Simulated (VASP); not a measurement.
Crystal: CdAs2.

```
Cd As
1.0
    -3.98269    3.98269    2.33593
     3.98269   -3.98269    2.33593
     3.98269    3.98269   -2.33593
Cd As
2 4
Direct
  0.75000 0.25000 0.50000
  0.00000 0.00000 0.00000
  0.37500 0.56656 0.69156
  0.31656 0.12500 0.69156
  0.87500 0.68344 0.30844
  0.43344 0.62500 0.30844
```

The cell is a database's computed one.

Base run:

- Program: VASP 6.6.1
- Functional: TB-mBJ
- Potentials or basis: VASP PAW PBE potentials, release 64 (Cd, As)
- Cutoff: 520 eV
- k mesh: 8 × 8 × 8
- Occupations: gaussian, width 0.03 eV
- Spin: no spin polarisation

Its results: band gap on the k mesh 0.96 eV, indirect (least direct gap 1.43 eV).

**Question.** The run is repeated on the same cell with these changes: functional from TB-mBJ to LDA; potentials or basis from VASP PAW PBE potentials, release 64 (Cd, As) to VASP PAW LDA potentials, release 64 (Cd, As). What comes out?

**Answer.** Band gap on the k mesh 0.21 eV, indirect (least direct gap 0.78 eV).

Wall times with 6 atoms in the input: LDA band structure, 5.1 min; TB-mBJ band structure, 8.7 min. They ran on 4 MPI ranks of Intel Xeon Platinum 8375C (Ice Lake). The times give a sense of scale, and aren't a controlled comparison. The hosts were shared, so the times are rough.
